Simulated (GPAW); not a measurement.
Write an ASE script for GPAW 26.7.0 that does the following.

```
Task                : single point
Functional          : PBE
Potentials or basis : GPAW PAW data sets (gpaw-data 1.2.1)
Cutoff              : 600 eV
Basis               : pw
k mesh              : 8 × 8 × 8
Occupations         : fermi-dirac, width 0.05 eV
Spin                : no spin polarisation
Maxiter             : 120
Convergence         : default
```

LiO:

```
CELL_PARAMETERS angstrom
2.53812 0.00000 0.00000
0.00000 2.53812 0.00000
0.00000 0.00000 2.53812
ATOMIC_POSITIONS crystal
O 0.00000 0.00000 0.00000
Li 0.50000 0.50000 0.50000
```

The cell comes from a database or a generator and needn't be the stable form of this composition.

The input as run:

run.py

```python
from ase import Atoms
from ase.dft.bandgap import bandgap
from ase.io import write
from ase.units import GPa
from gpaw import GPAW, PW

atoms = Atoms(['O', 'Li'],
              cell=[[2.538121, 0.0, 0.0],
                    [0.0, 2.538121, 0.0],
                    [0.0, 0.0, 2.538121]],
              scaled_positions=[[0.0, 0.0, 0.0],
                                [0.5, 0.5, 0.5]],
              pbc=True)

calc = GPAW(mode=PW(600),
            xc='PBE',
            kpts={'size': (8, 8, 8), 'gamma': True},
            occupations={'name': 'fermi-dirac', 'width': 0.05},
            nbands=11,
            maxiter=120,
            txt='gpaw.txt')
atoms.calc = calc
energy = atoms.get_potential_energy()
forces = atoms.get_forces()
stress = atoms.get_stress()
calc.write('gs.gpw')
write('result.traj', atoms)
print(f'Energy: {energy:.6f} eV')
print('Forces (eV/A):')
print(forces.round(4))
print('Stress (GPa):', (stress / GPa).round(3))
print('Fermi level:', round(calc.get_fermi_level(), 4), 'eV')
print(f'Gap: {bandgap(calc)[0]:.4f} eV, direct: {bandgap(calc, direct=True)[0]:.4f} eV')
```

Potentials or basis: GPAW PAW data sets (gpaw-data 1.2.1), pw.

The run is started by

```sh
$ OMP_NUM_THREADS=1 python run.py
```

Results of the run:

- Pressure: -8.4 GPa
- Band gap on the k mesh: none (metal or under the smearing width)

Caveat: the cutoff is short for stress and forces, so pressures can be off by a GPa or more; an odd number of electrons without spin polarisation forces a metal; a magnetic or distorted state may lie lower.

It took 4.7 s on 1 thread of Arm Neoverse V1 (shared host), peak memory 0.12 GiB.
